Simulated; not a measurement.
Theory: DFT PBE, scalar-relativistic, plane waves, PAW. Cutoff 420 eV, Γ-centred meshes of about 0.25 Å⁻¹ or finer for metals and 0.3 Å⁻¹ for insulators (2π included), Gaussian smearing. No spin polarisation.

These are static total energies at zero pressure.

Compare these two cells of ZrC, each relaxed at this level.

1.

```
CELL_PARAMETERS angstrom
3.37468 0.00000 0.00000
-1.68734 2.92256 0.00000
0.00000 0.00000 5.28646
ATOMIC_POSITIONS crystal
Zr 0.33333 0.66667 0.25000
Zr 0.66667 0.33333 0.75000
C 0.00000 0.00000 0.00000
C 0.00000 0.00000 0.50000
```

2.

```
CELL_PARAMETERS angstrom
0.00000 2.35430 2.35430
2.35430 0.00000 2.35430
2.35430 2.35430 0.00000
ATOMIC_POSITIONS crystal
Zr 0.50000 0.50000 0.50000
C 0.00000 0.00000 0.00000
```

**Question.** Which is lower in energy, and by how much?

**Answer.** Cell 2 is lower, by 168 meV/atom. Cell 1 has the anti-nickel arsenide type, space group P6_3/mmc (No. 194), 13.0 Å³/atom and no gap on its mesh; cell 2 has the rock salt type, space group Fm-3m (No. 225), 13.0 Å³/atom and no gap. Counting C atoms around Zr (those within 1.25 times the shortest such distance or 1.15 times the sum of covalent radii), cell 1 and cell 2 both have Zr 6. Both come from trial cells of a structure search. Cell 2 has the structure into which a cell as deposited in COD relaxes.

Trial moments fell under 0.15 μB along the way in P6_3/mmc and Fm-3m; another start might hold them. With atoms moved at random, cell 2 came back. Cell 1 had no clear such test and can be a saddle point.

Wall-clock times, where recorded: PBE single point (2 runs, 2 to 4 atoms), 1.8 to 5.4 s each on one thread; PBE cell relaxation (4 runs, 2 to 4 atoms), 13 to 28 s each on one thread; PBE phonon run, 6.1 min on 3 threads. They ran on Arm Neoverse V1. The times give a sense of scale, and aren't a controlled comparison. The hosts were shared with other jobs. The program was a development build.
